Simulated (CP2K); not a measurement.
# TlBr under changes of volume

One of the cells (37.328 Å³/atom); the others are scaled copies at fixed shape and fractional positions:

```
Tl Br
1.0
     4.72636    0.00000    0.00000
     2.36318    4.09315    0.00000
     2.36318    1.36438    3.85906
Tl Br
1 1
Direct
  0.00000 0.00000 0.00000
  0.50000 0.50000 0.50000
```

The cell comes from a database or a generator and needn't be the stable form of this composition.

- Program: CP2K 2026.2
- Functional: PBE
- Potentials or basis: POTENTIAL_UZH Tl GTH-PBE-q13, Br GTH-PBE-q7; TZVP-MOLOPT-PBE-GTH basis
- Density cutoff: 6123 eV
- k mesh: 7 × 7 × 7
- Occupations: fermi-dirac, width 0.05 eV
- Spin: no spin polarisation

| volume (Å³/atom) | energy over the lowest point (meV/atom) | pressure (GPa) | gap on the mesh (eV) |
| --- | --- | --- | --- |
| 35.088 | 24.35 | 2.2 | 2.22 |
| 35.835 | 15.35 | 1.7 | 2.28 |
| 36.582 | 8.65 | 1.2 | 2.34 |
| 37.328 | ? | ? | ? |
| 38.075 | 1.19 | 0.4 | 2.45 |
| 38.821 | 0.00 | 0.1 | 2.50 |
| 39.568 | 0.27 | -0.2 | 2.55 |

What does the run at 37.328 Å³/atom give?

Energy over the lowest point 4.00 meV/atom; pressure 0.8 GPa; gap on the mesh 2.40 eV.

Worked out: A Birch-Murnaghan fit of order 3 (a polynomial in V^(-2/3)) to the other rows has its minimum at 39.05 Å³/atom with B0 = V·E''(V) = 15.8 GPa and B' = 4.9. It gives 4.01 meV/atom at 37.328 Å³/atom, against the run's 4.00, and -dE/dV = 0.8 GPa, against 0.8. A straight line through the other rows of the gap, of slope 2.75 eV per unit of ln V (its deformation potential), gives 2.39 eV, against the run's 2.40.

Energies are extrapolated to zero smearing.

Caveats: spin-orbit coupling is left out, which as a rule narrows the gap of such compounds by several tenths of an eV; an odd mesh through Γ misses points on the zone boundary, where band edges often lie; the basis of atomic orbitals isn't converged, which shifts pressures, moduli and gaps.

Timing: 7 timed runs behind this (PBE single point; inputs of 2 atoms) took 31 to 43 s of wall time each (median 40 s), on one thread of Arm Neoverse V1. Launch command: `OMP_NUM_THREADS=1 cp2k.psmp -i tlbr_eos.inp -o tlbr_eos.out`. The hosts were shared, so the times are rough.
